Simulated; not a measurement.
Pb$_{2}$Au: levels along high-symmetry lines

```
Pb Au
1.0
    -3.66200    3.66200    2.82750
     3.66200   -3.66200    2.82750
     3.66200    3.66200   -2.82750
Pb Au
4 2
Direct
  0.15800 0.65800 0.81600
  0.65800 0.84200 0.50000
  0.84200 0.34200 0.18400
  0.34200 0.15800 0.50000
  0.75000 0.75000 0.00000
  0.25000 0.25000 0.00000
```

Atom numbers follow the list: Pb1, Pb2, Pb3, Pb4, Au5, Au6.

The cell is COD entry 1510272, as deposited and not checked against the literature; nothing was relaxed. It is an old determination, and later ones may differ.

Spin–orbit coupling is left out, though it moves levels of the heavy atoms by tenths of an eV or more.

Method: DFT, PBE, all-electron LAPW, scalar-relativistic.

Numerical set-up: a Γ-centred 7×7×6 k mesh, Fermi–Dirac smearing of 0.08 eV, basis error target 0.5 meV/atom, no spin polarisation; this mesh doesn't keep the crystal's whole symmetry, which leaves small spurious terms.

Points in fractions of the reciprocal vectors of this cell: Γ (0, 0, 0), X (0, 0, 0.5), M (-0.5, 0.5, 0.5), Z (0.399, 0.399, -0.399), Z0 (-0.399, 0.601, 0.399), P (0.25, 0.25, 0.25). The path joins them by straight lines in the order Γ–X–M–Γ–Z–Z0–M–X–P; legs that retrace an earlier one aren't tabulated. Energies are in eV from the Fermi level.

**Question.** Is there a gap?

**Answer.** none: bands cross the Fermi level, a metal.

**Question.** List the levels between -14 and 8 eV at the symmetry points.

**Answer.** 
Γ: -11.67, -8.36, -7.46 (×2), -6.23, -4.88, -4.78 (×2), -4.51, -4.16, -4.12, -3.62, -3.39 (×2), -3.13, -1.61, -1.60, -1.50 (×2), -1.41, -1.10, -0.04, 1.37, 1.83, 3.50, 3.65 (×2), 7.03
X: -10.42, -10.00, -7.93, -7.14, -6.26, -5.56, -4.89, -4.73, -4.53, -4.50, -4.28, -3.96, -3.43, -3.38, -2.87, -2.32, -2.00, -1.97, -0.94, -0.51, 1.43, 2.86, 3.50, 3.57, 3.70, 3.79, 3.80, 4.34, 4.94, 5.64, 6.52
M: -9.23, -9.16, -9.16, -7.74, -7.16, -5.56 (×2), -5.47, -5.30, -4.66, -4.51, -4.13, -3.96, -3.42 (×2), -1.57, -0.87, 1.01, 1.41 (×2), 2.01, 2.25 (×2), 3.23, 3.57 (×2), 4.73, 5.39, 6.55, 6.64 (×2), 7.23, 7.25 (×2)
Z: -9.08, -9.01 (×2), -8.65, -6.84, -5.44 (×2), -5.15, -4.74, -4.63, -4.62, -4.19, -3.93, -3.57 (×2), -1.62, -1.27, -0.03, 0.01 (×2), 2.92, 3.65 (×2), 3.86, 3.93 (×2), 4.57, 5.79, 6.45 (×2), 6.54, 7.04 (×2), 7.37
Z0: -9.08, -9.01 (×2), -8.65, -6.84, -5.44 (×2), -5.15, -4.74, -4.63, -4.62, -4.19, -3.93, -3.57 (×2), -1.62, -1.27, -0.03, 0.01 (×2), 2.92, 3.65 (×2), 3.86, 3.93 (×2), 4.57, 5.79, 6.45 (×2), 6.54, 7.04 (×2), 7.37
P: -9.41 (×2), -8.83 (×2), -4.96 (×2), -4.78 (×2), -4.68 (×2), -4.43 (×2), -4.29 (×2), -2.41 (×2), -1.71 (×2), 0.32 (×2), 1.15, 1.16, 2.61 (×2), 3.76 (×2), 4.75 (×2), 7.09 (×2)

The run behind this (6 atoms in its input) took 7.9 min on 2 threads (processor not recorded). The program was a development build.
